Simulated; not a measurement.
# LuRu3B2 (LuB2Ru3-type): zero-pressure volume and bulk modulus with PBEsol + D3(BJ), part 2 of 2

Aim: take the cell of LuRu3B2 (LuB2Ru3-type) to zero pressure with PBEsol + D3(BJ), then fit an equation of state.

DFT PBEsol + D3(BJ), scalar-relativistic, plane waves, PAW. The steps go on from the part before.

**6. Volume × 1.02 of the new zero**

File input.yaml:

```yaml
crystal:
  lattice:
    - [5.4092344663, 0.0, 0.0]
    - [-2.7046172332, 4.6845344629, 0.0]
    - [0.0, 0.0, 2.9899086871]
  atoms:
    - { symbol: Lu, position: [0.0, 0.0, 0.0] }
    - { symbol: B, position: [0.3333333333, 0.6666666667, 0.0] }
    - { symbol: B, position: [0.6666666667, 0.3333333333, 0.0] }
    - { symbol: Ru, position: [0.5, 0.0, 0.5] }
    - { symbol: Ru, position: [0.5, 0.5, 0.5] }
    - { symbol: Ru, position: [0.0, 0.5, 0.5] }
basis:
  ecutwfc: 420
  ecutrho_ratio: 4
kpoints:
  mp_grid: { grid: [6, 6, 8] }
hamiltonian:
  xc: pbesol
  dispersion: d3bj
scf:
  occupations: { method: gaussian, width: 0.05 }
output:
  forces: true
  stress: true
  eigenvalues: true
relax:
  f_tol: 0.01
  max_steps: 40
  cell: { stress_tol: 0.1, fix: [volume] }
```

Launch:

```bash
dft run input.yaml --threads 8 --pin off --max-ram 12288MiB --backend cpu --events-out ev --progress --plain --runs-dir out
```

What it wrote:

```text
Warning: RAYON_NUM_THREADS=8 ignored (pool sized by the plan → 8); use --threads N
Engine: dft, aarch64-unknown-linux-gnu
[... 5 set-up lines as earlier in the session ...]
  exchange = pbesol_x
  correlation = pbesol_c
Crystal: 6 atoms, lattice volume = 75.764 Å³
Basis set: ecut = 420 eV, 1491 PW (Γ), exchange–correlation on 80×80×40 points (8 copies of the dense FFT grid, shifted against one another)
Bands: 48, of which v1, the nominal top of the filled ones, is band 40 counted from 1 (39 counted from 0)
[... 2 set-up lines as earlier in the session ...]
k-points: 35 of 288
Non-local potential: Lu, projectors of the file, l = 0: 3, l = 1: 2, l = 2: 2, l = 3: 3
Non-local potential: B, projectors of the file, l = 0: 2, l = 1: 2, l = 2: 1
Non-local potential: Ru, projectors of the file, l = 0: 3, l = 1: 2, l = 2: 2, l = 3: 1
PAW form: soft (Blöchl's): semilocal exchange-correlation on the pseudo side does not see the compensation charge
PAW frozen core: Lu, regenerated for the run's functional, and the local potential with it (the file was generated under x = pbe(κ = 0.804, μ = 0.2195149727645171), c = pbe(β = 0.06672455060314922))
PAW frozen core: B, regenerated for the run's functional, and the local potential with it (the file was generated under x = pbe(κ = 0.804, μ = 0.2195149727645171), c = pbe(β = 0.06672455060314922))
PAW frozen core: Ru, regenerated for the run's functional, and the local potential with it (the file was generated under x = pbe(κ = 0.804, μ = 0.2195149727645171), c = pbe(β = 0.06672455060314922))
PAW one-centre angular grid: Lu, 590 points (default); XC on 64 Gauss nodes
PAW one-centre angular grid: B, 110 points (default); XC on 64 Gauss nodes
PAW one-centre angular grid: Ru, 590 points (default); XC on 64 Gauss nodes
Initial density: superposition of atomic densities (neutral atoms: chi_scale 0, normalization atom), corrected by the library's trained network
Initial wavefunctions: pseudopotential atomic-orbital guess
Functional: x = pbesol(κ = 0.804, μ = 0.12345679012345678), c = pbesol(β = 0.046)
SCF iter   1: F=—  HF=-32371.775990 eV  |F-HF|=—  |Δ(HF+E_count)|=         —  Δρ=8.69e-3  dr2=8.65e-2  ethr=1.77e-3  ⟨swp⟩=6.5  Hψ=7207  notcnv=0  defer=7
preconditioner: auto → Kerker (q_TF=auto, 2.747 Å⁻¹)  [metal: Δε(μ)=0.028 eV  Ē_g=9.372 eV  σ=0.050 eV  W_gap=0.29  n_scr=32 (ndim 8)  ℏωp=31.1 eV  f_vac=0.000  D(μ)=3.52/eV (n_scr^D=32)]
SCF iter   2: F=—  HF=-32371.758840 eV  |F-HF|=—  |Δ(HF+E_count)|=   1.71e-2  Δρ=4.10e-3  dr2=2.28e-2  ethr=1.09e-4  ⟨swp⟩=2.7  Hψ=3690  notcnv=0  defer=46
SCF iter   3: F=—  HF=-32371.756250 eV  |F-HF|=—  |Δ(HF+E_count)|=   2.59e-3  Δρ=1.26e-3  dr2=9.50e-4  ethr=2.89e-5  ⟨swp⟩=2.0  Hψ=2509  notcnv=0  defer=46
SCF iter   4: F=—  HF=-32371.755730 eV  |F-HF|=—  |Δ(HF+E_count)|=   5.20e-4  Δρ=7.99e-4  dr2=7.06e-4  ethr=1.20e-6  ⟨swp⟩=3.0  Hψ=3275  notcnv=0  defer=46
SCF iter   5: F=—  HF=-32371.755527 eV  |F-HF|=—  |Δ(HF+E_count)|=   2.03e-4  Δρ=3.19e-4  dr2=2.15e-4  ethr=8.94e-7  ⟨swp⟩=2.8  Hψ=3478  notcnv=0  defer=85
SCF iter   6: F=—  HF=-32371.755490 eV  |F-HF|=—  |Δ(HF+E_count)|=   3.75e-5  Δρ=1.28e-4  dr2=2.11e-5  ethr=2.72e-7  ⟨swp⟩=2.1  Hψ=2475  notcnv=0  defer=85
SCF iter   7: F=—  HF=-32371.755483 eV  |F-HF|=—  |Δ(HF+E_count)|=   6.30e-6  Δρ=2.49e-5  dr2=4.96e-7  ethr=2.67e-8  ⟨swp⟩=2.6  Hψ=3003  notcnv=0  defer=85
SCF iter   8: F=-32371.755483 eV  HF=-32371.755483 eV  |F-HF|=2.22e-9  |Δ(HF+E_count)|=   1.17e-7  Δρ=4.51e-6  dr2=9.82e-9  ethr=1.27e-10  ⟨swp⟩=13.1  Hψ=11124  notcnv=0
SCF 1 converged in 8 iterations: F = -32371.755483 eV  dr2 = 9.82e-9
relax step   1: F+E_penalty+E_count = -32371.75548320 eV  Δ(F+E_penalty+E_count) = +0.000e0 eV  max|allowed force component| = 4.626e-17 eV/Å  Δτ_max = 0.0000 Å  P = -4.926 GPa  Ω = 75.764 Å³  fix = [volume]  reactions: volume -4.926 GPa  (8 SCF iters, dr2 threshold 1.00e-7 eV, accepted)
Initial density: handed on by an earlier stage of this run
Initial wavefunctions: those handed on with the density
iter 1 solved again at ethr=1.06e-8 eV; its pass at ethr=3.10e-3 eV (dr2=8.38e-6 eV) is discarded
SCF iter   1: F=—  HF=-32371.755499 eV  |F-HF|=—  |Δ(HF+E_count)|=         —  Δρ=9.63e-5  dr2=6.26e-6  ethr=1.06e-8  ⟨swp⟩=3.0  Hψ=8835  notcnv=0
preconditioner: auto → Kerker (q_TF=auto, 2.747 Å⁻¹)  [metal: Δε(μ)=0.021 eV  Ē_g=9.348 eV  σ=0.050 eV  W_gap=0.23  n_scr=32 (ndim 8)  ℏωp=31.1 eV  f_vac=0.000  D(μ)=3.96/eV (n_scr^D=32)]
SCF iter   2: F=—  HF=-32371.755497 eV  |F-HF|=—  |Δ(HF+E_count)|=   2.31e-6  Δρ=5.64e-5  dr2=2.57e-6  ethr=7.92e-9  ⟨swp⟩=1.1  Hψ=1683  notcnv=0
SCF iter   3: F=—  HF=-32371.755496 eV  |F-HF|=—  |Δ(HF+E_count)|=   4.47e-7  Δρ=1.60e-5  dr2=1.50e-7  ethr=3.25e-9  ⟨swp⟩=2.0  Hψ=2645  notcnv=0
SCF iter   4: F=—  HF=-32371.755496 eV  |F-HF|=—  |Δ(HF+E_count)|=   1.77e-7  Δρ=9.80e-6  dr2=4.70e-8  ethr=1.90e-10  ⟨swp⟩=3.0  Hψ=3650  notcnv=0
iter 5 did not close the SCF: its close was put off for the readings that it lacked (scf_convergence_deferred on its scf_iter line)
SCF iter   5: F=-32371.755496 eV  HF=-32371.755496 eV  |F-HF|=6.84e-9  |Δ(HF+E_count)|=   1.19e-8  Δρ=3.09e-6  dr2=9.88e-9  ethr=5.95e-11  ⟨swp⟩=2.1  Hψ=2861  notcnv=0
SCF iter   6: F=-32371.755496 eV  HF=-32371.755496 eV  |F-HF|=5.57e-10  |Δ(HF+E_count)|=   2.54e-9  Δρ=9.39e-7  dr2=7.87e-10  ethr=1.25e-11  ⟨swp⟩=4.7  Hψ=8506  notcnv=0
SCF 2 converged in 6 iterations: F = -32371.755496 eV  dr2 = 7.87e-10
relax step   2: F+E_penalty+E_count = -32371.75549611 eV  Δ(F+E_penalty+E_count) = -1.291e-5 eV  max|allowed force component| = 8.789e-17 eV/Å  Δτ_max = 0.0000 Å  P = -4.924 GPa  Ω = 75.764 Å³  energy of the carried Pulay correction = +1.473e-6 eV  fix = [volume]  reactions: volume -4.924 GPa  (6 SCF iters, dr2 threshold 3.16e-8 eV, accepted)
Initial wavefunctions: pseudopotential atomic-orbital guess (no wavefunctions were taken with the density)
iter 1 solved again at ethr=2.34e-7 eV; its pass at ethr=3.10e-3 eV (dr2=1.85e-4 eV) is discarded
SCF iter   1: F=—  HF=-32371.755501 eV  |F-HF|=—  |Δ(HF+E_count)|=         —  Δρ=2.88e-6  dr2=3.79e-9  ethr=2.34e-7  ⟨swp⟩=4.6  Hψ=13561  notcnv=0
eigensolver tolerance schedule: the retry pair's looser diagonalisation over-reported the residual by 48815.92 of it (diagonalisation noise at an unbounded share of the residual, at the tolerance the schedule requests for it); recorded, not acted on — ethr = c·dr2/N_el stays at c = 1.0e-1
preconditioner: auto → Kerker (q_TF=auto, 2.747 Å⁻¹)  [metal: Δε(μ)=0.020 eV  Ē_g=9.348 eV  σ=0.050 eV  W_gap=0.22  n_scr=32 (ndim 8)  ℏωp=31.1 eV  f_vac=0.000  D(μ)=3.96/eV (n_scr^D=32)]
SCF iter   2: F=—  HF=-32371.755501 eV  |F-HF|=—  |Δ(HF+E_count)|=   1.38e-7  Δρ=1.17e-6  dr2=7.92e-10  ethr=4.79e-12  ⟨swp⟩=5.2  Hψ=6559  notcnv=0
SCF iter   3: F=—  HF=-32371.755501 eV  |F-HF|=—  |Δ(HF+E_count)|=  1.06e-10  Δρ=8.11e-7  dr2=4.14e-10  ethr=1.00e-12  ⟨swp⟩=1.8  Hψ=2162  notcnv=0
SCF iter   4: F=—  HF=-32371.755501 eV  |F-HF|=—  |Δ(HF+E_count)|=  1.09e-11  Δρ=4.77e-7  dr2=1.09e-10  ethr=1.00e-12  ⟨swp⟩=2.0  Hψ=2948  notcnv=0
iter 5 did not close the SCF: its close was put off for the readings that it lacked (scf_convergence_deferred on its scf_iter line)
SCF iter   5: F=-32371.755501 eV  HF=-32371.755501 eV  |F-HF|=3.64e-11  |Δ(HF+E_count)|=  1.16e-10  Δρ=3.01e-7  dr2=4.79e-11  ethr=1.00e-12  ⟨swp⟩=2.0  Hψ=2339  notcnv=0
iter 6 did not close the SCF: its close was put off for the readings that it lacked (scf_convergence_deferred on its scf_iter line)
SCF iter   6: F=-32371.755501 eV  HF=-32371.755501 eV  |F-HF|=7.28e-12  |Δ(HF+E_count)|=    0.00e0  Δρ=6.73e-8  dr2=1.54e-12  ethr=1.00e-12  ⟨swp⟩=1.2  Hψ=1711  notcnv=0
iter 7 did not close the SCF: its close was put off for the readings that it lacked (scf_convergence_deferred on its scf_iter line)
SCF iter   7: F=-32371.755501 eV  HF=-32371.755501 eV  |F-HF|=7.28e-12  |Δ(HF+E_count)|=    0.00e0  Δρ=5.18e-8  dr2=9.82e-13  ethr=1.00e-12  ⟨swp⟩=1.3  Hψ=1761  notcnv=0
iter 8 did not close the SCF: its close was put off for the readings that it lacked (scf_convergence_deferred on its scf_iter line)
SCF iter   8: F=-32371.755501 eV  HF=-32371.755501 eV  |F-HF|=0.00e0  |Δ(HF+E_count)|=    0.00e0  Δρ=2.28e-8  dr2=2.34e-13  ethr=1.00e-12  ⟨swp⟩=1.3  Hψ=1791  notcnv=0
SCF iter   9: F=-32371.755501 eV  HF=-32371.755501 eV  |F-HF|=7.28e-12  |Δ(HF+E_count)|=    0.00e0  Δρ=1.39e-8  dr2=1.10e-13  ethr=1.00e-12  ⟨swp⟩=3.6  Hψ=6406  notcnv=0
SCF 3 converged in 9 iterations: F = -32371.755501 eV  dr2 = 1.10e-13
relax step   3: F+E_penalty+E_count = -32371.75550078 eV  Δ(F+E_penalty+E_count) = -4.669e-6 eV  max|allowed force component| = 6.259e-17 eV/Å  Δτ_max = 0.0000 Å  P = -4.924 GPa  Ω = 75.764 Å³  fix = [volume]  reactions: volume -4.924 GPa  stress off target by 5.62e-2 GPa on what of the cell is left free  SCF on the basis re-selected at this cell (its energy is not comparable with the rows above)  (9 SCF iters)
basis re-selected at this cell: Δ(F+E_penalty+E_count) = -4.669e-6 eV, ΔP = -0.000 GPa vs the last step (what re-selecting the basis moved, of the pressure what is left beyond the Pulay correction that the steps carried, after the strain that the cell walked since its last selection, with what the two solves' SCF thresholds leave and, on support functions, any second-order correction that the steps lacked; it is no measure of the basis error at this ecutwfc). This SCF's stress stands 5.62e-2 GPa from its target on what of the cell is left free (relax.cell.stress_tol is 1.00e-1 GPa) and its largest allowed force component is 6.26e-17 eV/Å (relax.f_tol is 1.00e-2 eV/Å): within both
SCF converged after 9 iterations
Free energy (F): -32371.755501 eV
Harris-Foulkes:  -32371.755501 eV  (|F-HF|=7.28e-12)
Internal energy: -32371.750546 eV  (E = F + TS)
E sigma→0 (E₀):  -32371.753023 eV
Entropy (-TS):   -0.004955 eV (-0.826 meV/atom)
Fermi energy:    19.431837 eV
--- Per-component energies (eV) ---
  E_band       = -100.692919
  E_kinetic    = 2065.444286
  E_local      = -10441.096936  (includes V_loc(G=0)·N_el)
  E_nonlocal   = 1641.137182
  E_hartree    = 4006.619127
  E_xc         = -852.662230
  E_vxc        = -1054.794511  (∫ρ·V_xc dr)
  E_paw        = -17605.510153  (= ΣΔE_a)
  E_vpaw       = -324.620644  (= ΣTr[D̂ρ^β])
  E_aug_tail   = -0.000575  (compensation charges beyond the density's cutoff)
  E_ewald      = -11185.057737
  E_disp       = -2.604986  (pairwise vdW)
  E_core_change = 1.981477  (= ΣΔE_core)
  E_smearing   = -0.004955  (= −TS)
  E_closure    = -0.000000  (closes the sum)
  Σ components = -32371.755501   (vs F -32371.755501, Δ=0.00e0)
--- Forces (eV/Å), atoms counted from 1 ---
  atom   1  Lu    -0.00000000    -0.00000000     0.00000000
  atom   2  B     -0.00000000    -0.00000000    -0.00000000
  atom   3  B      0.00000000     0.00000000     0.00000000
  atom   4  Ru     0.00000000     0.00000000     0.00000000
  atom   5  Ru    -0.00000000     0.00000000     0.00000000
  atom   6  Ru     0.00000000    -0.00000000     0.00000000
  max |Σ_I F_I| component: 4.63e-18 eV/Å
--- Stress (GPa, compression-positive) ---
       -4.952465       0.000000      -0.000000
        0.000000      -4.952465       0.000000
       -0.000000       0.000000      -4.868102
  P = ⅓ Tr σ = -4.9243 GPa (-49.243 kbar)
--- Band table (eV; the first three rows and the last of 35) ---
  k-point 0: bands = ["-52.9083", "-52.8229", "-52.8229", "-36.0026", "-23.5783", "-23.0439", "-23.0439", "-22.9063", "-22.8139", "-22.8139", "-22.6488", "-22.6488", "-22.5049", "-6.6751", "-6.6751", "-6.3767", "8.9614", "13.4020", "13.4020", "13.8312", "13.9179", "14.2520", "14.8347", "15.1372", "15.1372", "15.2415", "15.2684", "15.2684", "15.2924", "15.3497", "15.8610", "15.8610", "17.7989", "17.7989", "18.6877", "18.6877", "18.6888", "18.6888", "19.5997", "19.5997", "19.9289", "20.7239", "21.5146", "21.5803", "23.0675", "23.0675", "25.4656", "25.4656"]
  k-point 1: bands = ["-52.9059", "-52.8206", "-52.8206", "-35.9932", "-23.5742", "-23.0399", "-23.0399", "-22.9396", "-22.8449", "-22.8449", "-22.6460", "-22.6460", "-22.5025", "-6.6595", "-6.6595", "-6.5334", "9.2456", "12.6687", "13.7345", "13.7345", "14.0265", "15.0008", "15.1471", "15.1471", "15.2123", "15.2459", "15.2544", "15.2544", "15.2893", "15.5954", "16.0416", "16.0416", "16.6592", "16.6592", "18.7767", "18.7767", "19.1615", "19.1615", "19.7224", "19.8680", "19.8680", "21.0038", "21.5897", "21.5898", "22.9101", "22.9101", "24.6752", "24.6752"]
  k-point 2: bands = ["-52.9000", "-52.8149", "-52.8149", "-35.9703", "-23.5640", "-23.0302", "-23.0302", "-23.0193", "-22.9190", "-22.9190", "-22.6391", "-22.6391", "-22.4967", "-6.8961", "-6.6215", "-6.6215", "10.0243", "11.5732", "14.0120", "14.5644", "14.5644", "15.1374", "15.1374", "15.1493", "15.2653", "15.2653", "15.2811", "15.3103", "15.4818", "15.4818", "15.5325", "16.5605", "16.5605", "16.8147", "18.6565", "18.6565", "19.0043", "19.0043", "19.2696", "20.1337", "20.1337", "20.7630", "21.6129", "22.3910", "22.3910", "23.0710", "25.0643", "25.0643"]
  k-point 34: bands = ["-52.8495", "-52.8495", "-52.8069", "-35.9377", "-23.2427", "-23.2427", "-23.0776", "-23.0776", "-23.0226", "-22.9012", "-22.7499", "-22.6066", "-22.6066", "-7.3645", "-6.5602", "-6.5602", "11.6053", "11.6053", "13.9853", "13.9853", "14.3531", "15.1031", "15.2074", "15.2074", "15.2167", "15.2167", "15.2225", "15.2911", "15.8111", "15.8881", "15.8881", "16.2762", "16.2762", "16.6086", "18.6134", "18.8625", "18.8625", "18.8956", "18.8956", "20.2321", "20.7248", "20.7248", "20.7948", "22.3027", "24.2080", "24.2080", "24.8453", "24.8453"]
--- Relaxed structure (2 steps of the walk, 2 accepted, 1 SCFs on fresh bases) ---
  F+E_penalty+E_count = -32371.75550078 eV   max|allowed force component| = 6.259e-17 eV/Å   (the final SCF, on the basis selected at the relaxed cell)
  cell:  # Å, volume = 75.7635 Å³
    - [5.4107973437411205, 2.887596529505607e-11, 2.0516738489465324e-35]
    - [-2.7053986718955674, 4.685887954394734, 7.509647489756635e-36]
    - [1.1340453999928923e-35, 1.1340453999928923e-35, 2.9881817010100944]
  atoms:
    - { symbol: Lu, position: [1.2012653704011707e-36, 1.784397362304522e-36, -2.010764683385949e-87] }
    - { symbol: B, position: [0.33333333333333337, 0.6666666666666669, -6.681911775230489e-52] }
    - { symbol: B, position: [0.6666666666666666, 0.3333333333333333, 0.0] }
    - { symbol: Ru, position: [0.5, 4.0389678226309346e-28, 0.49999999999999994] }
    - { symbol: Ru, position: [0.5, 0.5000000000000001, 0.49999999999999994] }
    - { symbol: Ru, position: [5.551115123125783e-17, 0.5, 0.49999999999999994] }
```

Wall time 4 s (8 threads of Arm Neoverse V2, shared host); peak memory 0.57 GiB.

Step by step:

```
step  energy from step 1 (meV/atom)  largest force component (eV/Å)  pressure (GPa)  volume (Å³/atom)
   1                            0.0                           0.000           -4.93            12.627
   2                            0.0                           0.000           -4.92            12.627
   3                            0.0                           0.000           -4.92            12.627
```

Step 1 is the start. Step 3 repeats the geometry before it on a plane-wave basis chosen anew for the final cell, which leaves the energy as it was.

This gives: volume 12.627 Å³/atom, pressure -4.92 GPa, no gap.

**7. Volume × 0.96 of the new zero**

Changes to input.yaml since step 6:

```diff
@@ -2,5 +2,5 @@
   lattice:
-    - [5.4092344663, 0.0, 0.0]
-    - [-2.7046172332, 4.6845344629, 0.0]
-    - [0.0, 0.0, 2.9899086871]
+    - [5.3010206215, 0.0, 0.0]
+    - [-2.6505103108, 4.5908185242, 0.0]
+    - [0.0, 0.0, 2.930094398]
   atoms:
```

Launch:

```bash
dft run input.yaml --threads 8 --pin off --max-ram 12288MiB --backend cpu --events-out ev --progress --plain --runs-dir out
```

What it wrote, cut to the lines that bear on the results:

```text
Warning: RAYON_NUM_THREADS=8 ignored (pool sized by the plan → 8); use --threads N
[...]
[... 5 set-up lines as earlier in the session ...]
[...]
Crystal: 6 atoms, lattice volume = 71.307 Å³
Basis set: ecut = 420 eV, 1383 PW (Γ), exchange–correlation on 72×72×40 points (8 copies of the dense FFT grid, shifted against one another)
Bands: 48, of which v1, the nominal top of the filled ones, is band 40 counted from 1 (39 counted from 0)
[... 1 set-up line as earlier in the session ...]
Space group: P6/mmm (ITA 191), of the structure as read, at distance tolerance 4.1e-5 Å
k-points: 35 of 288
[...]
--- Stress (GPa, compression-positive) ---
       11.593207      -0.000000       0.000000
       -0.000000      11.593207       0.000000
        0.000000       0.000000      11.683546
  P = ⅓ Tr σ = 11.6233 GPa (116.233 kbar)
--- Band table (eV; the first three rows and the last of 35) ---
[...]
--- Relaxed structure (1 steps of the walk, 1 accepted, 1 SCFs on fresh bases) ---
  F+E_penalty+E_count = -32371.67471336 eV   max|allowed force component| = 3.547e-17 eV/Å   (the final SCF, on the basis selected at the relaxed cell)
  cell:  # Å, volume = 71.3068 Å³
    - [5.301020621497591, 2.8867423380981743e-11, 0.0]
    - [-2.6505103107737953, 4.590818524187654, 0.0]
    - [0.0, 0.0, 2.930094398]
  atoms:
    - { symbol: Lu, position: [0.0, 0.0, 0.0] }
    - { symbol: B, position: [0.3333333333333333, 0.6666666666666667, 0.0] }
    - { symbol: B, position: [0.6666666666666669, 0.3333333333333333, 0.0] }
    - { symbol: Ru, position: [0.5, -4.0389678347315804e-28, 0.5] }
    - { symbol: Ru, position: [0.5, 0.49999999999999994, 0.5] }
    - { symbol: Ru, position: [-5.551115123125783e-17, 0.5, 0.5] }
```

Run time: 2.8 s. Hardware: 8 threads of Arm Neoverse V2, shared host; peak memory 0.56 GiB.

Relaxation path:

```
step  energy from step 1 (meV/atom)  largest force component (eV/Å)  pressure (GPa)  volume (Å³/atom)
   1                            0.0                           0.000           11.62            11.884
   2                            0.0                           0.000           11.62            11.884
```

Step 1 is the start. Step 2 repeats the geometry before it on a plane-wave basis chosen anew for the final cell, which leaves the energy as it was.

In short: volume 11.884 Å³/atom, pressure 11.62 GPa, metallic.

**8. Volume × 1.04 of the new zero**

Changes to input.yaml since step 7:

```diff
@@ -2,5 +2,5 @@
   lattice:
-    - [5.3010206215, 0.0, 0.0]
-    - [-2.6505103108, 4.5908185242, 0.0]
-    - [0.0, 0.0, 2.930094398]
+    - [5.445933376, 0.0, 0.0]
+    - [-2.722966688, 4.7163166509, 0.0]
+    - [0.0, 0.0, 3.007586022]
   atoms:
```

Launch:

```bash
dft run input.yaml --threads 8 --pin off --max-ram 12288MiB --backend cpu --events-out ev --progress --plain --runs-dir out
```

What it wrote, cut to the lines that bear on the results:

```text
Warning: RAYON_NUM_THREADS=8 ignored (pool sized by the plan → 8); use --threads N
[...]
[... 5 set-up lines as earlier in the session ...]
[...]
Crystal: 6 atoms, lattice volume = 77.249 Å³
Basis set: ecut = 420 eV, 1517 PW (Γ), exchange–correlation on 80×80×48 points (8 copies of the dense FFT grid, shifted against one another)
Bands: 48, of which v1, the nominal top of the filled ones, is band 40 counted from 1 (39 counted from 0)
[... 2 set-up lines as earlier in the session ...]
k-points: 35 of 288
[...]
  atom   6  Ru     0.00000000    -0.00000000     0.00000000
[...]
--- Stress (GPa, compression-positive) ---
       -9.354408      -0.000000       0.000000
        0.000000      -9.354408      -0.000000
        0.000000      -0.000000      -9.347586
  P = ⅓ Tr σ = -9.3521 GPa (-93.521 kbar)
--- Band table (eV; the first three rows and the last of 35) ---
[...]
--- Relaxed structure (1 steps of the walk, 1 accepted, 1 SCFs on fresh bases) ---
  F+E_penalty+E_count = -32371.68894700 eV   max|allowed force component| = 7.401e-17 eV/Å   (the final SCF, on the basis selected at the relaxed cell)
  cell:  # Å, volume = 77.2491 Å³
    - [5.445933375980629, 0.0, 0.0]
    - [-2.7229666879903145, 4.7163166509167755, 0.0]
    - [0.0, 0.0, 3.007586022]
  atoms:
    - { symbol: Lu, position: [0.0, 0.0, 0.0] }
    - { symbol: B, position: [0.3333333333333333, 0.6666666666666667, 0.0] }
    - { symbol: B, position: [0.6666666666666666, 0.3333333333333333, 0.0] }
    - { symbol: Ru, position: [0.49999999999999994, 0.0, 0.5] }
    - { symbol: Ru, position: [0.5, 0.5, 0.5] }
    - { symbol: Ru, position: [2.7755575615628914e-17, 0.5, 0.5] }
```

Wall time 3 s (8 threads of Arm Neoverse V2, shared host); peak memory 0.57 GiB.

Relaxation path:

```
step  energy from step 1 (meV/atom)  largest force component (eV/Å)  pressure (GPa)  volume (Å³/atom)
   1                            0.0                           0.000           -9.35            12.875
   2                            0.0                           0.000           -9.35            12.875
```

Step 1 is the start. Step 2 repeats the geometry before it on a plane-wave basis chosen anew for the final cell, which leaves the energy as it was.

In short: volume 12.875 Å³/atom, pressure -9.35 GPa, a metal on this mesh.

**9. Energy and pressure against volume**

Energies have the smearing extrapolated to zero and count from the lowest point.

```
volume (Å³/atom)  energy (meV/atom)  pressure (GPa)
          11.884              17.29           11.62
          12.132               4.15            5.50
          12.380               0.00            0.01
          12.627               3.90           -4.92
          12.875              15.01           -9.35
```

volume (Å³/atom), energy (meV/atom) and a bar:
```
    11.88       17.3 ##############################
    12.13        4.2 #######
    12.38        0.0 
    12.63        3.9 #######
    12.87       15.0 ##########################
```

**10. Outcome**

This closing draws on all 2 parts.

```
         quantity           value
               V0  12.379 Å³/atom
               B0         260 GPa
  gap on the mesh    none (metal)
dispersion energy   -443 meV/atom
      time in all            22 s
```

**Reading.** PBEsol + D3(BJ) puts the minimum at 12.38 Å³/atom, -3.9 % from the cell given, which stood at 3.0 GPa under PBE, with a bulk modulus of 260 GPa. The PAW datasets were made for PBE. Spin–orbit coupling is left out, though the cell holds Lu; it splits the 4f levels.
